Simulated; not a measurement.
**Carriers in Ge (Fd-3m)**

```yaml
crystal:
  lattice:
    - [0.00000, 2.83753, 2.83753]
    - [2.83753, 0.00000, 2.83753]
    - [2.83753, 2.83753, 0.00000]
  atoms:
    - { symbol: Ge, position: [0.50000, 0.50000, 0.50000] }
    - { symbol: Ge, position: [0.75000, 0.75000, 0.75000] }
```

Conventional cell: a = 5.675 Å, b = 5.675 Å, c = 5.675 Å, α = 90.00°, β = 90.00°, γ = 90.00°. Ge (atom 1) has 4 Ge at 2.46 Å as nearest neighbours.

Unless marked otherwise, the numbers come from r²SCAN, all-electron LAPW, scalar-relativistic. k mesh 12×12×12, fixed occupations, basis error target 1 meV/atom. The cell was relaxed by PAW under this functional.

Extrema are searched on a 12×12×12 mesh and refined by Newton steps; masses come from band slopes 0.005 Å⁻¹ away, 1/m* = (1/ħ²) d²E/dk², negative for holes (the finite step makes the lightest masses up to about 3 % heavy). k is in units of the reciprocal vectors.

(1) Where are the band edges, and is the gap direct?

(2) What are the electron masses at the edge?

(3) Several bands lie at or near the hole edge, or its surface isn't an ellipsoid. What are the masses by direction?

(4) Along the Cartesian direction 010 the conduction slope is 2.233 eV·Å one step out. What is it four steps out, and what does that say?

(5) What gap does PAW give in the same cell?

(6) Cells strained by ±0.5 % (all lengths, zz alone, equal engineering shears γ in yz, zx, xy; ions relaxed) give deformation potentials. How do the edge levels move, in eV per unit strain against the centre of the top valence set?

## Answers

(1) The valence maximum lies at Gamma (0.000, 0.000, 0.000) and the conduction minimum at Gamma (0.000, 0.000, 0.000), so the generalised Kohn-Sham gap of 0.360 eV is direct. A further conduction extremum at L (0.000, 0.000, -0.500) lies 0.074 eV from the edge (4 equivalent points). A further conduction extremum at (0.000, 0.402, 0.402) lies 0.426 eV from the edge (6 equivalent points).

(2) The principal masses are 0.0171, 0.0171, 0.0171 mₑ. One valley has a density-of-states mass (m₁m₂m₃)^(1/3) = 0.0171; the direction-averaged conductivity mass 3/Σ(1/mᵢ) is 0.0171 mₑ.

(3) 

```json
{"direction": "100", "branch from the edge": "1", "its level at the point (eV from the edge)": "0.000", "m*/mₑ": "-0.215"}
{"direction": "100", "branch from the edge": "2", "its level at the point (eV from the edge)": "0.000", "m*/mₑ": "-0.215"}
{"direction": "100", "branch from the edge": "3", "its level at the point (eV from the edge)": "0.000", "m*/mₑ": "-0.017"}
{"direction": "110", "branch from the edge": "1", "its level at the point (eV from the edge)": "0.000", "m*/mₑ": "-1.56"}
{"direction": "110", "branch from the edge": "2", "its level at the point (eV from the edge)": "0.000", "m*/mₑ": "-0.215"}
{"direction": "110", "branch from the edge": "3", "its level at the point (eV from the edge)": "0.000", "m*/mₑ": "-0.0159"}
{"direction": "111", "branch from the edge": "1", "its level at the point (eV from the edge)": "0.000", "m*/mₑ": "-0.505"}
{"direction": "111", "branch from the edge": "2", "its level at the point (eV from the edge)": "0.000", "m*/mₑ": "-0.505"}
{"direction": "111", "branch from the edge": "3", "its level at the point (eV from the edge)": "0.000", "m*/mₑ": "-0.0156"}
{"direction": "11-2", "branch from the edge": "1", "its level at the point (eV from the edge)": "0.000", "m*/mₑ": "-0.52"}
{"direction": "11-2", "branch from the edge": "2", "its level at the point (eV from the edge)": "0.000", "m*/mₑ": "-0.301"}
{"direction": "11-2", "branch from the edge": "3", "its level at the point (eV from the edge)": "0.000", "m*/mₑ": "-0.0159"}
```

(4) 6.466 eV·Å, 2.895 times the first; a parabola would give 4, so the band flattens (non-parabolic).

(5) 0.354 eV, -6 meV from the LAPW value.

(6) 

```json
{"point": "Gamma", "k": "0.00 0.00 0.00", "side": "valence", "bands": "3", "level (eV)": "0.000", "d/dlnV": "0.00", "d/dε_zz": "0.00", "d/dγ": "0.00*", "split/ε_zz": "8.16", "split/γ": "12.80"}
{"point": "Gamma", "k": "0.00 0.00 0.00", "side": "conduction", "bands": "1", "level (eV)": "0.361", "d/dlnV": "-9.68", "d/dε_zz": "-9.68", "d/dγ": "-0.01*", "split/ε_zz": "–", "split/γ": "–"}
{"point": "L", "k": "0.00 -0.50 0.00", "side": "valence", "bands": "2", "level (eV)": "-1.468", "d/dlnV": "1.61", "d/dε_zz": "1.61", "d/dγ": "-2.70", "split/ε_zz": "9.30", "split/γ": "5.87"}
{"point": "L", "k": "0.00 -0.50 0.00", "side": "conduction", "bands": "1", "level (eV)": "0.435", "d/dlnV": "-3.34", "d/dε_zz": "-3.34", "d/dγ": "-5.50", "split/ε_zz": "–", "split/γ": "–"}
{"point": "L", "k": "-0.50 -0.50 -0.50", "side": "valence", "bands": "2", "level (eV)": "-1.468", "d/dlnV": "1.61", "d/dε_zz": "1.61", "d/dγ": "8.10", "split/ε_zz": "9.30", "split/γ": "0.00"}
{"point": "L", "k": "-0.50 -0.50 -0.50", "side": "conduction", "bands": "1", "level (eV)": "0.435", "d/dlnV": "-3.34", "d/dε_zz": "-3.34", "d/dγ": "16.49", "split/ε_zz": "–", "split/γ": "–"}
{"point": "general", "k": "0.00 0.40 0.40", "side": "valence", "bands": "2", "level (eV)": "-3.019", "d/dlnV": "3.45", "d/dε_zz": "1.14", "d/dγ": "0.00", "split/ε_zz": "0.99", "split/γ": "12.02"}
{"point": "general", "k": "0.00 0.40 0.40", "side": "conduction", "bands": "1", "level (eV)": "0.787", "d/dlnV": "1.25", "d/dε_zz": "-2.07", "d/dγ": "0.00", "split/ε_zz": "–", "split/γ": "–"}
{"point": "general", "k": "0.40 0.40 0.00", "side": "valence", "bands": "2", "level (eV)": "-3.019", "d/dlnV": "3.45", "d/dε_zz": "8.07", "d/dγ": "0.00", "split/ε_zz": "0.00", "split/γ": "12.02"}
{"point": "general", "k": "0.40 0.40 0.00", "side": "conduction", "bands": "1", "level (eV)": "0.787", "d/dlnV": "1.25", "d/dε_zz": "7.88", "d/dγ": "0.00", "split/ε_zz": "–", "split/γ": "–"}
{"point": "X", "k": "-0.50 0.00 -0.50", "side": "valence", "bands": "2", "level (eV)": "-3.191", "d/dlnV": "3.62", "d/dε_zz": "1.22", "d/dγ": "0.00*", "split/ε_zz": "0.00", "split/γ": "12.13"}
{"point": "X", "k": "-0.50 0.00 -0.50", "side": "conduction", "bands": "2", "level (eV)": "0.991", "d/dlnV": "1.17", "d/dε_zz": "-1.67", "d/dγ": "0.00*", "split/ε_zz": "0.00", "split/γ": "16.73"}
{"point": "X", "k": "-0.50 -0.50 0.00", "side": "valence", "bands": "2", "level (eV)": "-3.191", "d/dlnV": "3.62", "d/dε_zz": "8.41", "d/dγ": "0.00*", "split/ε_zz": "0.00", "split/γ": "12.13"}
{"point": "X", "k": "-0.50 -0.50 0.00", "side": "conduction", "bands": "2", "level (eV)": "0.991", "d/dlnV": "1.17", "d/dε_zz": "6.86", "d/dγ": "0.00*", "split/ε_zz": "0.00", "split/γ": "16.73"}
```

For the triplet at Γ the single level moves against the pair by 3bε_zz and by 3√3 d (γ/2), so b = -2.72 eV and d = -4.93 eV.

Sets with another level within 0.15 eV are left out, since it mixes in under strain; the reference set stays in any case. Entries marked * vanish by symmetry to first order; what they show is the residue of the finite step. These cells use a basis error target of 0.5 meV/atom.

Keep in mind: no spin-orbit coupling on heavy atoms; semilocal gaps are low, and what follows the gap (onsets, screening, light masses) shifts with it; without spin-orbit coupling, bands that meet at the valence top are not the light and heavy holes of experiment; the frozen-core PAW files of the compared runs were fitted under PBE, their cores solved anew for this functional.

Time and hardware: 12 timed runs behind this (inputs of 2 atoms) took 8.2 s to 2 min of wall time each (median 44 s), on one thread of Intel Xeon Platinum 8488C (Sapphire Rapids). For example: r2SCAN band structure, 59 s. Launch command: `dft run input.yaml --threads 1 --pin off --max-ram 3072MiB --backend cpu --events-out ev --progress --plain --runs-dir out`. The hosts were shared, so the times are rough. The program was a development build.
